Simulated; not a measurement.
# MnBr2: the effect of functional

The system is MnBr2.

```xyz
3
Lattice="3.8949 0.0000 0.0000 -1.9475 3.3731 0.0000 0.0000 0.0000 6.3114" Properties=species:S:1:pos:R:3 pbc="T T T"
Br    1.9475    1.1244    4.7336
Br    0.0000    2.2487    1.5779
Mn    0.0000    0.0000    0.0000
```

The cell isn't the ideal one: volume scaled by 1.06.

Alike in all runs:

* Program: an electronic-structure code
* Task: single point
* Potentials or basis: built-in PAW
* k mesh: 8 × 8 × 5
* Occupations: fermi-dirac, width 0.05 eV
* Spin: collinear spin, ferromagnetic start
* Starting moments: [0.0, 0.0, 4.0] μB

```csv
functional,cutoff,gap on the mesh (eV),pressure (GPa),largest force (eV/Å)
LDA,420 eV (not typed: the program's choice for these potentials),1.30,-5.4,0.81
PBEsol,420 eV (not typed: the program's choice for these potentials),?,?,?
r2SCAN,500 eV (not typed: the program's choice for these potentials),2.72,-1.9,0.54
```

Problem. What does the run with functional PBEsol give?

Solution. gap on the mesh 1.57 eV; pressure -3.5 GPa; largest force 0.68 eV/Å.

Caveats: odd divisions of the mesh miss points on the zone boundary, where band edges often lie, so the gap on the mesh can be too wide; the cell's inner coordinates are idealised or old, which leaves forces on the atoms; the PAW data sets come from PBE, with cores solved anew for the run's functional, which leaves a small shift of forces and pressure; this functional lacks dispersion, which binds the layers, so the pressure and a relaxed spacing across them are unreliable (some runs); the magnetic or orbital state may not be the lowest (some runs).

A k mesh can miss the band edges.

Runs at the PBE level aren't shown here.

Wall time of the runs with 3 atoms in the input: r2SCAN single point, 6.2 s on 2 threads of AMD EPYC 9R45 (Zen 5); PBEsol single point, 8.8 s on 2 threads of AMD EPYC 7R43 (Zen 3); LDA single point, 10 s on 2 threads of AMD EPYC 7R43 (Zen 3). Launch command: `dft run input.yaml --threads 2 --pin off --max-ram 5632MiB --backend cpu --events-out ev --progress --plain --runs-dir out`. The times give a sense of scale, and aren't a controlled comparison. The hosts were shared, and the program was a development build.
